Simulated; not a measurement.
# Sc2ZnS4, one structure, two calculations

Cell: a computed structure from the Materials Project (it need not be an observed phase).

Space group Fd-3m:1 (No. 227); a = 10.5004 Å.

| site | Wyckoff | site symmetry | x | y | z |
| --- | --- | --- | --- | --- | --- |
| Sc | 16c | .-3m | 0.6250 | 0.3750 | 0.8750 |
| Zn | 8b | -43m | 0.2500 | 0.2500 | 0.7500 |
| S | 32e | .3m | 0.3794 | 0.6206 | 0.1206 |

One atom of each set is listed; the run and its k-mesh use a cell of 14 atoms with edges of 7.42, 7.42, 7.42 Å.

First run. Level of theory: DFT, PBE, plane waves and PAW, scalar-relativistic, 420 eV cutoff, Γ-centred 5×5×5 k-points, Fermi–Dirac smearing 0.02 eV.

```csv
site,V_zz (10²¹ V/m²),η
Sc,0.75,0.00
S,5.88,0.00
```

Second run. The same atoms and settings, except that the gradients are read without the response of the frozen cores to their surroundings (frozen_core: stored), which the first run includes.

Task: Given the first result, estimate the second.

Result: 

```
site  V_zz     η  change of V_zz
  Sc  0.72  0.00           -0.03
   S  5.78  0.00           -0.10
```

The largest change of V_zz is on S, from 5.88 to 5.78. In per cent, |V_zz| changes by -4 on Sc, -2 on S (all sites that start above 0.5). Sites without a gradient aren't listed.

With a gap of 0.5 eV on this mesh, small gradients can still move by 0.1 × 10²¹ V/m² or more as the k-mesh gets denser.

Of two timed runs behind this (inputs of 14 atoms), the shorter needed 9.7 s of wall time and the longer 11 s, on one thread of Intel Xeon 6975P-C (Granite Rapids). Launch command: `dft run input.yaml --threads 1 --pin off --max-ram 2560MiB --backend cpu --events-out ev --progress --plain --runs-dir out`. The hosts were shared, so the times are rough. The program was a development build.
